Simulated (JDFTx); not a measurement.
# GaP (P6_3mc) in JDFTx: reference runs

How does GaP come out in PBEsol? The cell is run as given.

Program: JDFTx 1.7.0 (patched build). These are calculated values, not measurements. Logs are shortened: lines on timing, memory, paths and dates and some standing lists are left out, and cuts for length are marked. The log counts tension as positive stress, the text compression.

## Step 1: Starting point

Symmetry: P6_3mc, No. 186, hexagonal system. Conventional cell: a = 3.842 Å, b = 3.842 Å, c = 6.333 Å, α = 90.00°, β = 90.00°, γ = 120.00°. Ga (site symmetry 3m) is surrounded by 4 P at 2.36 to 2.37 Å. P (site symmetry 3m) is surrounded by 4 Ga at 2.36 to 2.37 Å.

Measurements of this composition are mostly on another form, of space group No. 216.

## Step 2: Single point, PBEsol

Input file GaP.in:

```
lattice \
    7.2597965397    -3.6298982698     0.0000000000 \
    0.0000000000     6.2871682298     0.0000000000 \
    0.0000000000     0.0000000000    11.9675084254
coords-type Lattice
ion Ga     0.3333333333     0.6666666667     0.0000544900 1
ion Ga     0.6666666667     0.3333333333     0.5000544900 1
ion P      0.3333333333     0.6666666667     0.3739455100 1
ion P      0.6666666667     0.3333333333     0.8739455100 1

ion-species pseudo/Ga.upf
ion-species pseudo/P.upf
elec-cutoff 40 320
elec-ex-corr gga-PBEsol
kpoint-folding 8 8 4
elec-smearing Fermi 0.0018374661
elec-n-bands 25
electronic-SCF nIterations 100 energyDiffThreshold 1e-09
electronic-minimize nIterations 30 energyDiffThreshold 1e-7
converge-empty-states yes
forces-output-coords Cartesian

dump-name run.$VAR
dump End Ecomponents EigStats BandEigs Kpoints Forces Stress ElecDensity Dtot KEdensity
```

Potentials or basis: PseudoDojo-SR-PBEsol-0.4.1-standard with smoothed tails.

Run with:

```
jdftx -c 1 -i GaP.in -o GaP.out
```

Standard output:

```text
*************** JDFTx 1.7.0 (patched build) ***************

Input parsed successfully to the following command list (including defaults):
[... the input with its defaults ...]

---------- Setting up symmetries ----------

Found 24 point-group symmetries of the bravais lattice
Found 12 space-group symmetries with basis
Applied RMS atom displacement 4.19145e-10 bohrs to make symmetries exact.

---------- Initializing the Grid ----------
R =
[       7.2598      -3.6299            0  ]
[            0      6.28717            0  ]
[            0            0      11.9675  ]
unit cell volume = 546.24
G =
[   0.865477   0.499683         -0  ]
[          0   0.999366          0  ]
[          0         -0    0.52502  ]
Minimum fftbox size, Smin = [  60  60  100  ]
Chosen fftbox size, S = [  60  60  100  ]

---------- Initializing tighter grid for wavefunction operations ----------
R =
[       7.2598      -3.6299            0  ]
[            0      6.28717            0  ]
[            0            0      11.9675  ]
unit cell volume = 546.24
G =
[   0.865477   0.499683         -0  ]
[          0   0.999366          0  ]
[          0         -0    0.52502  ]
Minimum fftbox size, Smin = [  44  44  72  ]
Chosen fftbox size, S = [  48  48  72  ]

---------- Exchange Correlation functional ----------
Initalized PBEsol GGA exchange.
Initalized PBEsol GGA correlation.

---------- Setting up pseudopotentials ----------
Width of ionic core gaussian charges (only for fluid interactions / plotting) set to 0

Reading pseudopotential file 'pseudo/Ga.upf':
  'Ga' pseudopotential, 'PBESOL' functional
  Generated using ONCVPSP code by D. R. Hamann
  13 valence electrons, 3 orbitals, 6 projectors, 1001 radial grid points, with lMax = 2
    3D    l: 2   occupation: 10.0   eigenvalue: -0.704192
    4S    l: 0   occupation:  2.0   eigenvalue: -0.329374
    4P    l: 1   occupation:  1.0   eigenvalue: -0.094479
  Core radius for overlap checks: 1.84 bohrs.

Reading pseudopotential file 'pseudo/P.upf':
  'P' pseudopotential, 'PBESOL' functional
  Generated using ONCVPSP code by D. R. Hamann
  5 valence electrons, 2 orbitals, 6 projectors, 1001 radial grid points, with lMax = 2
    3S    l: 0   occupation:  2.0   eigenvalue: -0.511448
    3P    l: 1   occupation:  3.0   eigenvalue: -0.201377
  Core radius for overlap checks: 1.66 bohrs.

Initialized 2 species with 4 total atoms.

Folded 1 k-points by 8x8x4 to 256 k-points.

---------- Setting up k-points, bands, fillings ----------
Adding inversion symmetry to k-mesh for non-inversion-symmetric unit cell.
Reduced to 30 k-points under symmetry.
Computing the number of bands and number of electrons
Calculating initial fillings.
nElectrons:  36.000000   nBands: 25   nStates: 30

----- Setting up reduced wavefunction bases (one per k-point) -----
average nbasis = 6599.879 , ideal nbasis = 6600.354

---------- Setting up ewald sum ----------
Optimum gaussian width for ewald sums = 2.588379 bohr.
Real space sum over 1089 unit cells with max indices [  5  5  4  ]
Reciprocal space sum over 2873 terms with max indices [  6  6  8  ]

---------- Allocating electronic variables ----------
Initializing wave functions:  linear combination of atomic orbitals
Ga pseudo-atom occupations:   s ( 2 )  p ( 1 )  d ( 10 )
P pseudo-atom occupations:   s ( 2 )  p ( 3 )
	FillingsUpdate:  mu: +0.329992324  nElectrons: 36.000000
LCAOMinimize: Iter:   0  F: -147.4764064845124665  |grad|_K:  1.647e-03  alpha:  1.000e+00
	FillingsUpdate:  mu: +0.318539828  nElectrons: 36.000000
LCAOMinimize: Iter:   1  F: -147.4916397709844205  |grad|_K:  3.563e-05  alpha:  4.976e-01  linmin: -1.928e-01  cgtest:  6.915e-01
LCAOMinimize: Encountered beta<0, resetting CG.
	FillingsUpdate:  mu: +0.318397090  nElectrons: 36.000000
LCAOMinimize: Iter:   2  F: -147.4916489036491214  |grad|_K:  1.064e-05  alpha:  6.576e-01  linmin: -3.929e-04  cgtest:  8.536e-03
	FillingsUpdate:  mu: +0.318482984  nElectrons: 36.000000
LCAOMinimize: Iter:   3  F: -147.4916497714560251  |grad|_K:  4.334e-07  alpha:  7.000e-01  linmin: -1.681e-03  cgtest: -5.974e-02
	FillingsUpdate:  mu: +0.318482007  nElectrons: 36.000000
LCAOMinimize: Iter:   4  F: -147.4916497731898062  |grad|_K:  6.935e-08  alpha:  8.417e-01  linmin: -1.411e-03  cgtest:  5.545e-03
LCAOMinimize: Converged (|Delta F|<1.000000e-06 for 2 iters).

-------- Electronic minimization -----------
Will mix electronic density at each iteration.
	FillingsUpdate:  mu: +0.318482007  nElectrons: 36.000000
	FillingsUpdate:  mu: +0.298674207  nElectrons: 36.000000
SCF: Cycle:  0   F: -147.586225034246468   dF: -9.458e-02   |Residual|: 7.343e-02   |deigs|: 3.942e-02
	FillingsUpdate:  mu: +0.299574425  nElectrons: 36.000000
SCF: Cycle:  1   F: -147.589155886671563   dF: -2.931e-03   |Residual|: 4.266e-02   |deigs|: 4.828e-03
	FillingsUpdate:  mu: +0.303285188  nElectrons: 36.000000
SCF: Cycle:  2   F: -147.589685974699819   dF: -5.301e-04   |Residual|: 6.358e-03   |deigs|: 5.478e-03
	FillingsUpdate:  mu: +0.303292344  nElectrons: 36.000000
SCF: Cycle:  3   F: -147.589709615707761   dF: -2.364e-05   |Residual|: 2.867e-03   |deigs|: 6.761e-04
	FillingsUpdate:  mu: +0.303845884  nElectrons: 36.000000
SCF: Cycle:  4   F: -147.589716556484035   dF: -6.941e-06   |Residual|: 8.488e-04   |deigs|: 6.898e-04
	FillingsUpdate:  mu: +0.303818381  nElectrons: 36.000000
SCF: Cycle:  5   F: -147.589718056564749   dF: -1.500e-06   |Residual|: 3.179e-04   |deigs|: 1.327e-04
	FillingsUpdate:  mu: +0.303852952  nElectrons: 36.000000
SCF: Cycle:  6   F: -147.589718656173744   dF: -5.996e-07   |Residual|: 7.139e-05   |deigs|: 1.129e-04
	FillingsUpdate:  mu: +0.303850129  nElectrons: 36.000000
SCF: Cycle:  7   F: -147.589718885399918   dF: -2.292e-07   |Residual|: 4.583e-05   |deigs|: 8.306e-05
	FillingsUpdate:  mu: +0.303851996  nElectrons: 36.000000
SCF: Cycle:  8   F: -147.589719000032630   dF: -1.146e-07   |Residual|: 1.659e-05   |deigs|: 9.054e-05
	FillingsUpdate:  mu: +0.303851707  nElectrons: 36.000000
SCF: Cycle:  9   F: -147.589719044970536   dF: -4.494e-08   |Residual|: 9.274e-06   |deigs|: 6.429e-05
	FillingsUpdate:  mu: +0.303851340  nElectrons: 36.000000
SCF: Cycle: 10   F: -147.589719066340081   dF: -2.137e-08   |Residual|: 4.242e-06   |deigs|: 6.220e-05
	FillingsUpdate:  mu: +0.303851058  nElectrons: 36.000000
SCF: Cycle: 11   F: -147.589719077425542   dF: -1.109e-08   |Residual|: 4.576e-06   |deigs|: 9.658e-05
	FillingsUpdate:  mu: +0.303851003  nElectrons: 36.000000
SCF: Cycle: 12   F: -147.589719082310438   dF: -4.885e-09   |Residual|: 3.921e-06   |deigs|: 3.608e-05
	FillingsUpdate:  mu: +0.303850923  nElectrons: 36.000000
SCF: Cycle: 13   F: -147.589719085012490   dF: -2.702e-09   |Residual|: 2.159e-06   |deigs|: 2.443e-05
	FillingsUpdate:  mu: +0.303850873  nElectrons: 36.000000
SCF: Cycle: 14   F: -147.589719086109881   dF: -1.097e-09   |Residual|: 1.064e-06   |deigs|: 1.804e-05
	FillingsUpdate:  mu: +0.303850791  nElectrons: 36.000000
SCF: Cycle: 15   F: -147.589719086771197   dF: -6.613e-10   |Residual|: 1.383e-06   |deigs|: 3.497e-05
	FillingsUpdate:  mu: +0.303850847  nElectrons: 36.000000
SCF: Cycle: 16   F: -147.589719087028499   dF: -2.573e-10   |Residual|: 1.657e-06   |deigs|: 2.154e-05
SCF: Converged (|Delta E|<1.000000e-09 for 2 iters).

Setting wave functions to eigenvectors of Hamiltonian
Converging empty states (this may take a while): |deigs|: 1.805e-04

# Stress tensor in Cartesian coordinates [Eh/a0^3]:
[  1.79559e-05            0            0  ]
[            0  1.79559e-05            0  ]
[            0            0  1.91687e-05  ]

# Ionic positions in lattice coordinates:
ion Ga   0.333333333333333   0.666666666666667   0.000054490000000 1
ion Ga   0.666666666666667   0.333333333333333   0.500054490000000 1
ion P   0.333333333333333   0.666666666666667   0.373945510000000 1
ion P   0.666666666666667   0.333333333333333   0.873945510000000 1

# Forces in Cartesian coordinates:
force Ga  -0.000000000000000  -0.000000000000000  -0.000043073754985 1
force Ga  -0.000000000000000   0.000000000000000  -0.000043073754985 1
force P  -0.000000000000000  -0.000000000000000   0.000039725320869 1
force P   0.000000000000000  -0.000000000000000   0.000039725320869 1

# Energy components:
   Eewald =      -96.3911332702984112
       EH =       52.2701204300387019
     Eloc =     -133.2655371471959995
      Enl =      -74.0395192807031037
      Exc =      -45.5241961078821831
 Exc_core =       19.0135165413429732
       KE =      130.3470297499549986
-------------------------------------
     Etot =     -147.5897190847429954
       TS =        0.0000000022855112
-------------------------------------
        F =     -147.5897190870284987

IonicMinimize: Iter:   0  F: -147.589719087028499  |grad|_K:  2.390e-05
IonicMinimize: Converged (|grad|_K<1.000000e-04).

#--- Lowdin population analysis ---
# oxidation-state Ga +0.095 +0.095
# oxidation-state P -0.050 -0.050

Dumping 'run.eigStats' ...
	eMin: -0.263522 at state 12 ( [ +0.000000 +0.500000 +0.000000 ] spin 0 )
	HOMO: +0.280187 at state 0 ( [ +0.000000 +0.000000 +0.000000 ] spin 0 )
	mu  : +0.303851
	LUMO: +0.326902 at state 0 ( [ +0.000000 +0.000000 +0.000000 ] spin 0 )
	eMax: +0.609180 at state 13 ( [ +0.000000 +0.500000 +0.250000 ] spin 0 )
	HOMO-LUMO gap: +0.046715
	Optical gap  : +0.046715 at state 0 ( [ +0.000000 +0.000000 +0.000000 ] spin 0 )
Done!
[note: mu as printed may lie anywhere between the filled and the empty levels]
```

Wall time 5.8 min (1 thread of Arm Neoverse V1, shared host); peak memory 0.37 GiB.

What came out:

* Free energy: -4016.1209 eV
* Pressure: -0.5 GPa
* Band gap on the k mesh: 1.27 eV, direct

Forces on the atoms (eV/Å):
```
Ga   0.000  0.000 -0.002
Ga   0.000  0.000 -0.002
P    0.000  0.000  0.002
P    0.000  0.000  0.002
```

Levels at points of the mesh, in eV from the valence-band top:
| k point | band 16 | band 17 | band 18 | band 19 | band 20 | band 21 |
| --- | --- | --- | --- | --- | --- | --- |
| (0.00, 0.00, 0.00) | -0.19 | 0.00 | 0.00 | 1.27 | 1.75 | 3.58 |
| (0.00, 0.00, 0.50) | -0.71 | -0.71 | -0.71 | 2.05 | 2.05 | 4.35 |
| (0.00, 0.50, 0.00) | -2.78 | -2.52 | -1.22 | 1.41 | 2.79 | 3.70 |
| (0.00, 0.50, 0.50) | -2.21 | -2.13 | -2.13 | 1.58 | 1.58 | 2.93 |

A k mesh can miss the band edges. PBEsol gaps usually lie below the measured ones, often by a third to a half.
